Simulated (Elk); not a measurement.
## BaBrF in Elk: the effect of functional

Crystal: BaBrF.

```
CELL_PARAMETERS angstrom
4.50800 0.00000 0.00000
0.00000 4.50800 0.00000
0.00000 0.00000 7.44100
ATOMIC_POSITIONS crystal
Ba 0.00000 0.50000 0.80890
Ba 0.50000 0.00000 0.19110
Br 0.00000 0.50000 0.35030
Br 0.50000 0.00000 0.64970
F 0.50000 0.50000 0.00000
F 0.00000 0.00000 0.00000
```

Alike in all runs:

- Program: Elk 11.2.3 (patched build)
- Task: band structure
- Potentials or basis: APW+lo
- rgkmax: 8
- k mesh: 6 × 6 × 4
- Occupations: fermi-dirac, width 0.05 eV
- Spin: no spin polarisation

```csv
functional,gap on the mesh (eV)
PBEsol,?
LDA,4.63
TB-mBJ,6.21
```

Q: What does the run with functional PBEsol give?

A: gap on the mesh 4.73 eV.

Caveats: spin-orbit coupling is left out, which moves the levels of the heavy elements; this is a model potential without an energy functional, so only levels have meaning (some runs).

Wall times with 6 atoms in the input: LDA band structure, 39 s; PBEsol band structure, 44 s; TB-mBJ band structure, 5 min. They ran on 8 threads of Intel Xeon 6975P-C (Granite Rapids). This isn't a like-for-like benchmark. The hosts were shared with other jobs, which can slow a run.
